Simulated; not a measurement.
**ZnPd: strain energy, fitted**

ZnPd, P4/mmm, a = 2.853 Å, c = 3.366 Å. The structure is a Materials Project entry; whether it is the stable form wasn't checked. The program: PBEsol, PAW, 420 eV, Γ-centred 14×14×12 mesh on 2 atoms, Gaussian smearing 0.10 eV; no spin polarisation. Series: shear of c along a, cell held, atoms fixed by symmetry; x is the strain in per cent (engineering shear). y is the free energy over the unstrained cell, V0 = 13.701 Å³/atom. Symmetry makes y even in x.

| x (%) | y (meV/atom) |
| --- | --- |
| 0.0 | 0.00 |
| 1.0 | 0.38 |
| 2.0 | 1.52 |
| 3.0 | 3.42 |
| 4.0 | 6.10 |
| 6.0 | ? |

**Question.** Fit y = c2 x² + c4 x⁴ to the other rows, turn c2 into a modulus, and predict the missing energy.

**Answer.** Least squares on the rows shown. y = 0.3789 x² + 0.0001456 x⁴. In eV per unit strain² c2 is 3.789; this is the shear stiffness (E = ½ C V0 γ²): 2 × 3.789 × 160.2 / (13.701) = 89 GPa. At x = 6.0 the fit asked for gives 13.83 meV/atom. The run gave 13.82 meV/atom, so the fit is 0.01 meV/atom too high, a small miss on the scale of the series. The form still works here, 50 % of the fitted range beyond its end.

Cost: 6 of the runs behind this (PBEsol single point; inputs of 2 atoms) needed 6.5 to 19 s of wall time each (median 18 s), on one thread (processor not recorded). The program was a development build.
